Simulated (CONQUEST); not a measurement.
# Si under changes of volume

One of the cells (20.165 Å³/atom); the others are scaled copies at fixed shape and fractional positions:

```
Si
1.0
     3.84928    0.00000    0.00000
     0.00000    3.84928    0.00000
     0.00000    0.00000    5.44370
Si
4
Direct
  0.00000 0.00000 0.50000
  0.50000 0.50000 0.00000
  0.00000 0.50000 0.25000
  0.50000 0.00000 0.75000
```

* Program: CONQUEST 1.3
* Functional: PBE
* Potentials or basis: PseudoDojo NC PBE, SZ, grid of 36 × 36 × 60 points
* k mesh: 7 × 7 × 5
* Occupations: fermi-dirac, width 0.05 eV
* Spin: no spin polarisation

```csv
volume (Å³/atom),energy over the lowest point (meV/atom),pressure (GPa)
18.955,?,?
19.358,97.51,13.5
19.761,66.74,11.0
20.165,42.28,8.5
20.568,23.51,6.4
20.971,9.68,4.5
21.375,0.00,3.1
```

Task: What does the run at 18.955 Å³/atom give?

Result: Energy over the lowest point 134.75 meV/atom; pressure 16.1 GPa.

Worked out: A Birch-Murnaghan fit of order 3 (a polynomial in V^(-2/3)) to the other rows has no minimum within the range. It gives 135.67 meV/atom at 18.955 Å³/atom, against the run's 134.75, and -dE/dV = 16.8 GPa, against 16.1.

Energies are extrapolated to zero smearing.

Caveats: the atomic basis is small; the basis of atomic orbitals isn't converged, which shifts pressures, moduli and gaps; the run breaks the cell's symmetry a little (some runs).

Cost: 7 timed runs behind this (PBE equation of state) took 9.1 to 16 s of wall time each (median 11 s), on one thread of Intel Xeon Platinum 8259CL (Skylake/Cascade Lake). Launch command: `Conquest`. The hosts were shared, so the times are rough.
